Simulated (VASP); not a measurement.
# Find the fault: PbS, band structure

PbS, Fm-3m (no. 225), 2 atoms in the cell. AM05; PAW potentials Pb_d, S (PBE set).

The run ends normally, but its results are wrong: band energies at the path's corners off by up to 0.769 eV; smallest gap over path and mesh 0.118 in place of 0.339 eV.

The input:

INCAR:
```
SYSTEM = PbS
GGA = AM
ISMEAR = 0
SIGMA = 0.03
LWAVE = .False.
LCHARG = .False.
NBANDS = 22
PREC = Accurate
LASPH = .True.
LREAL = .False.
ALGO = Normal
EDIFF = 1E-6
NELM = 55
GGA_COMPAT = .False.
ENCUT = 300
EFERMI = MIDGAP
```

KPOINTS:
```
Automatic mesh
0
Gamma
  1 1 1
  0 0 0
```

KPOINTS_OPT:
```
path GXWKGLUWLK,UX
12
line-mode
reciprocal
 0.0000000000  0.0000000000  0.0000000000  G
 0.5000000000  0.0000000000  0.5000000000  X

 0.5000000000  0.0000000000  0.5000000000  X
 0.5000000000  0.2500000000  0.7500000000  W

 0.5000000000  0.2500000000  0.7500000000  W
 0.3750000000  0.3750000000  0.7500000000  K

 0.3750000000  0.3750000000  0.7500000000  K
 0.0000000000  0.0000000000  0.0000000000  G

 0.0000000000  0.0000000000  0.0000000000  G
 0.5000000000  0.5000000000  0.5000000000  L

 0.5000000000  0.5000000000  0.5000000000  L
 0.6250000000  0.2500000000  0.6250000000  U

 0.6250000000  0.2500000000  0.6250000000  U
 0.5000000000  0.2500000000  0.7500000000  W

 0.5000000000  0.2500000000  0.7500000000  W
 0.5000000000  0.5000000000  0.5000000000  L

 0.5000000000  0.5000000000  0.5000000000  L
 0.3750000000  0.3750000000  0.7500000000  K

 0.6250000000  0.2500000000  0.6250000000  U
 0.5000000000  0.0000000000  0.5000000000  X
```

POSCAR:
```
PbS
1.0
    0.0000000000      2.9657500000      2.9657500000
    2.9657500000      0.0000000000      2.9657500000
    2.9657500000      2.9657500000      0.0000000000
Pb S
1 1
Direct
    0.0000000000      0.0000000000      0.0000000000
    0.5000000000      0.5000000000      0.5000000000
```

Commands:
```
cat potpaw_PBE.64/Pb_d/POTCAR potpaw_PBE.64/S/POTCAR > POTCAR
mpirun -np 1 vasp_std > vasp.out
```

## Answer

Cause: one k point for a small cell. A small cell has a large Brillouin zone, which one k point can't stand for.

What mends it: k mesh: 1 × 1 × 1 becomes 5 × 5 × 5.

The faulty run was also given a lower NELM, to keep it short.

The working inputs serve as the yardstick here. Their own meshes and cutoffs needn't be converged.

Wall times with 2 atoms in the input: AM05 band structure (2 runs), 16 to 19 s each; AM05 relaxation, 13 min. They ran on one MPI rank of Intel Xeon Platinum 8488C (Sapphire Rapids). Each time covers all that its run computed. The hosts were shared with other jobs.
